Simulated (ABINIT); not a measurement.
A run of ABINIT 10.8.3 (patched build) is set up as follows.

File run.abi:

```
ndtset 2

pp_dirpath "./"
pseudos "Sc_ONCV_PBE-1.2.upf, S_ONCV_PBE-1.2.upf"

acell 3*1.0
rprim
     0.0000000000     4.8811625799     4.8811625799
     4.8811625799     0.0000000000     4.8811625799
     4.8811625799     4.8811625799     0.0000000000
ntypat 2
znucl 21 16
natom 2
typat 1 2
xred
     0.5000000000     0.5000000000     0.5000000000
     0.0000000000     0.0000000000     0.0000000000

ecut 39.0

ixc 11

occopt 3
tsmear 0.00183747

nstep 100

iomode 3
prtwf 0
prteig 0
prtebands 0
enunit 1
prtden1 1

kptopt1 1
ngkpt1 9 9 9
nshiftk1 1
shiftk1 0.0 0.0 0.0
nband1 13
tolvrs1 1.0e-10

iscf2 -2
getden2 1
nband2 17
nbdbuf2 2
tolwfr2 1.0e-12
kptopt2 -9
ndivsm2 5
prteig2 1
prtvol2 -3
kptbounds2
     0.0000000000     0.0000000000     0.0000000000
     0.5000000000     0.0000000000     0.5000000000
     0.5000000000     0.2500000000     0.7500000000
     0.3750000000     0.3750000000     0.7500000000
     0.0000000000     0.0000000000     0.0000000000
     0.5000000000     0.5000000000     0.5000000000
     0.6250000000     0.2500000000     0.6250000000
     0.5000000000     0.2500000000     0.7500000000
     0.5000000000     0.5000000000     0.5000000000
     0.3750000000     0.3750000000     0.7500000000
```

Potentials or basis: SG15 NC PBE v1.2.

Command:

```sh
$ abinit run.abi > log 2>&1
```

Q: Estimate the band gap on the k mesh.

A: None (metal or under the smearing width).

Q: Predict the pressure.

A: 3.4 GPa.

Levels at the corners of the path, in eV from the Fermi level:
```csv
point,band 4,band 5,band 6,band 7,band 8,band 9,band 10,band 11,band 12,band 13
Γ,-28.95,-15.62,-3.00,-3.00,-3.00,-0.31,-0.31,-0.31,0.20,0.20
X,-29.02,-14.47,-6.43,-4.25,-4.25,-2.21,1.06,2.30,2.30,2.74
W,-29.02,-14.27,-5.80,-5.80,-5.44,0.80,0.80,1.97,2.31,2.36
K,-29.00,-14.30,-6.13,-5.91,-4.70,-0.48,1.97,2.15,2.44,2.44
Γ,-28.95,-15.62,-3.00,-3.00,-3.00,-0.31,-0.31,-0.31,0.20,0.20
L,-28.97,-14.19,-7.56,-5.04,-5.04,1.76,1.76,2.03,2.38,4.61
U,-29.00,-14.30,-6.13,-5.91,-4.70,-0.48,1.97,2.15,2.44,2.44
W,-29.02,-14.27,-5.80,-5.80,-5.44,0.80,0.80,1.97,2.31,2.36
L,-28.97,-14.19,-7.56,-5.04,-5.04,1.76,1.76,2.03,2.38,4.61
K,-29.00,-14.30,-6.13,-5.91,-4.70,-0.48,1.97,2.15,2.44,2.44
```

The PBE band structure behind this (2 atoms in its input) took 87 s on one thread of Arm Neoverse V2. The host was shared with other jobs.
